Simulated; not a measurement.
A plane-wave DFT run (scalar-relativistic PAW potentials unless the input names others): input and command.

```yaml
crystal:
  lattice:
    - [-3.0261888817, 3.0261888817, 2.4416174502]
    - [3.0261888817, -3.0261888817, 2.4416174502]
    - [3.0261888817, 3.0261888817, -2.4416174502]
  atoms:
    - { symbol: Al, position: [0.1564513954, 0.6564513954, 0.8174423684] }
    - { symbol: Al, position: [0.6564513954, 0.839009027, 0.5] }
    - { symbol: Al, position: [0.8435486046, 0.3435486046, 0.1825576316] }
    - { symbol: Al, position: [0.3435486046, 0.160990973, 0.5] }
    - { symbol: Cu, position: [0.75, 0.7549567296, 0.0049567296] }
    - { symbol: Cu, position: [0.25, 0.2450432704, -0.0049567296] }
basis:
  ecutwfc: 420
kpoints:
  mp_grid: { grid: [12, 12, 12] }
hamiltonian:
  xc: pbe
  pseudopotentials: { kind: nc }
scf:
  occupations: { method: gaussian, width: 0.15 }
  max_iter: 100
output:
  forces: true
  eigenvalues: true
  stress: true
magnetization:
  spin_polarized: true
  spin_orbit: true
```

```bash
dft run input.yaml --threads 2 --pin off --max-ram 5120MiB --backend cpu --events-out ev --progress --plain --runs-dir out
```

Problem. Will this input run?

Solution. The program refuses it, because of spin-orbit coupling on scalar files and without noncollinear: true (magnetization: not typed → {"spin_polarized": true, "spin_orbit": true}; hamiltonian.pseudopotentials: not typed → {"kind": "nc"}). Without those keys it is accepted.

Abridged log:
```
Error: 2 input errors — fix all and re-run
  1. inconsistent input (magnetization.spin_orbit, magnetization.noncollinear): true requires noncollinear: true — spin–orbit coupling acts on 2-spinor wavefunctions; set both flags
  2. inconsistent input (magnetization.spin_orbit, hamiltonian.pseudopotentials.kind): true requires a fully-relativistic hamiltonian.pseudopotentials.kind (nc_fr or paw_fr), or kind: all_electron without datasets and paw, which then solves Dirac's equation on LAPW. paw_fr resolves this project's PAW files (source: dft) by j as it reads them
```